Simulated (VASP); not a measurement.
# Surface energy: does this mistake matter? (ionic step far too long)

Each of these inputs has this fault, where another one for the same material works. The last column compares the two results.

| Material | Functional | What happens |
|---|---|---|
| CdSe, slab | PBE | top spacing change -18.20 in place of -19.38 % of the bulk spacing |
| ZnS, slab | PBE | little changes: surface energy within 0.02 J/m²; top spacing change within 0.8 % of the bulk spacing |
| PbTe, slab | PBE | little changes: surface energy within 0.02 J/m²; top spacing change within 0.8 % of the bulk spacing |
| MgO, slab | PBE | little changes: surface energy within 0.02 J/m²; top spacing change within 0.8 % of the bulk spacing |
| GaP, slab | PBE | little changes: surface energy within 0.02 J/m²; top spacing change within 0.8 % of the bulk spacing |
| Ag, slab | PBE | little changes: surface energy within 0.02 J/m²; top spacing change within 0.8 % of the bulk spacing |
| Pt, slab | PBE | little changes: surface energy within 0.02 J/m²; top spacing change within 0.8 % of the bulk spacing |
| Au, slab | r2SCAN | little changes: surface energy within 0.02 J/m²; top spacing change within 0.8 % of the bulk spacing |

In nearly all the cases run it changes little. For ZnS: the run ends normally, and stays near the working input's results: surface energy within 0.02 J/m²; top spacing change within 0.8 % of the bulk spacing; face levels within 0.05 eV.

The input for CdSe that works:

INCAR.step1:
```
SYSTEM = CdSe
ALGO = Normal
EDIFF = 1E-6
ENCUT = 360
GGA = PE
ISMEAR = 0
KPAR = 8
LASPH = .True.
LCHARG = .False.
LREAL = .False.
LWAVE = .False.
NELM = 120
PREC = Accurate
SIGMA = 0.05
```

INCAR.step2, as INCAR.step1 but for:
```
- KPAR = 8
```

INCAR.step3, as INCAR.step2 but for:
```
+ DIPOL = 0.5 0.5 0.5
+ EDIFFG = -0.02
+ IBRION = 2
+ IDIPOL = 3
+ ISIF = 2
+ LDIPOL = .True.
+ LVACPOTAV = .True.
+ LVHAR = .True.
+ NSW = 80
```

KPOINTS.step1:
```
Automatic mesh
0
Gamma
  5 3 14
  0 0 0
```

KPOINTS.step2:
```
Automatic mesh
0
Gamma
  5 3 1
  0 0 0
```

POSCAR.step1:
```
CdSe
1.0
    4.3808615432      0.0000000000      0.0000000000
    0.0000000000      7.1520871000      0.0000000000
    2.1904307716      0.0000000000      3.7939373869
Cd Se
2 2
Direct
    0.6666666700      0.5000000000      0.6666666700
    0.3333333300      0.0000000000      0.3333333300
    0.6666666700      0.8756693953      0.6666666700
    0.3333333300      0.3756693953      0.3333333300
```

POSCAR.step2:
```
CdSe
1.0
    4.3808615432      0.0000000000      0.0000000000
    0.0000000000      7.1520871000      0.0000000000
    0.0000000000      0.0000000000     20.8525205962
Cd Se
6 6
Direct
    0.0000000050      0.5000000000      0.3483821435
    0.4999999950      0.0000000000      0.2877349993
    0.5000000050      0.5000000000      0.5303235720
    0.9999999950      0.0000000000      0.4696764280
    0.0000000050      0.5000000000      0.7122650007
    0.4999999950      0.0000000000      0.6516178565
    0.0000000050      0.8756693953      0.3483821435
    0.4999999950      0.3756693953      0.2877349993
    0.5000000050      0.8756693953      0.5303235720
    0.9999999950      0.3756693953      0.4696764280
    0.0000000050      0.8756693953      0.7122650007
    0.4999999950      0.3756693953      0.6516178565
```

POSCAR.step3:
```
CdSe
1.0
    4.3808615432      0.0000000000      0.0000000000
    0.0000000000      7.1520871000      0.0000000000
    0.0000000000      0.0000000000     20.8525205962
Cd Se
6 6
Selective dynamics
Direct
    0.0000000050      0.5000000000      0.3483821435  T T T
    0.4999999950      0.0000000000      0.2877349993  T T T
    0.5000000050      0.5000000000      0.5303235720  F F F
    0.9999999950      0.0000000000      0.4696764280  F F F
    0.0000000050      0.5000000000      0.7122650007  T T T
    0.4999999950      0.0000000000      0.6516178565  T T T
    0.0000000050      0.8756693953      0.3483821435  T T T
    0.4999999950      0.3756693953      0.2877349993  T T T
    0.5000000050      0.8756693953      0.5303235720  F F F
    0.9999999950      0.3756693953      0.4696764280  F F F
    0.0000000050      0.8756693953      0.7122650007  T T T
    0.4999999950      0.3756693953      0.6516178565  T T T
```

Commands (each step's output is kept before the next begins):
```
cat potpaw_PBE.64/Cd/POTCAR potpaw_PBE.64/Se/POTCAR > POTCAR
cp INCAR.step1 INCAR
cp KPOINTS.step1 KPOINTS
cp POSCAR.step1 POSCAR
mpirun -np 8 vasp_std > vasp.out
rm WAVECAR CHG
cp INCAR.step2 INCAR
cp KPOINTS.step2 KPOINTS
cp POSCAR.step2 POSCAR
mpirun -np 8 vasp_std > vasp.out
rm WAVECAR CHG
cp INCAR.step3 INCAR
cp POSCAR.step3 POSCAR
mpirun -np 8 vasp_std > vasp.out
```

Changes against the working input:
```
(step 3)
- IBRION = 2
+ IBRION = 1
+ POTIM = 3.0
```

The faulty run was also given a lower NSW, to keep it short.

The working inputs serve as the yardstick here. Their own meshes and cutoffs needn't be converged.

Time and hardware: 24 timed runs behind this took 28 s to 2.4 h of wall time each (median 9.7 min), on 4 to 8 MPI ranks of various AMD EPYC and Intel Xeon processors. For example: PBE relaxation (7 runs, 8 to 18 atoms), 11 min to 2.4 h each on 4 to 8 MPI ranks; r2SCAN relaxation (7 atoms), 2.3 h on 4 MPI ranks. The times give a sense of scale, and aren't a controlled comparison. The hosts were shared with other jobs.
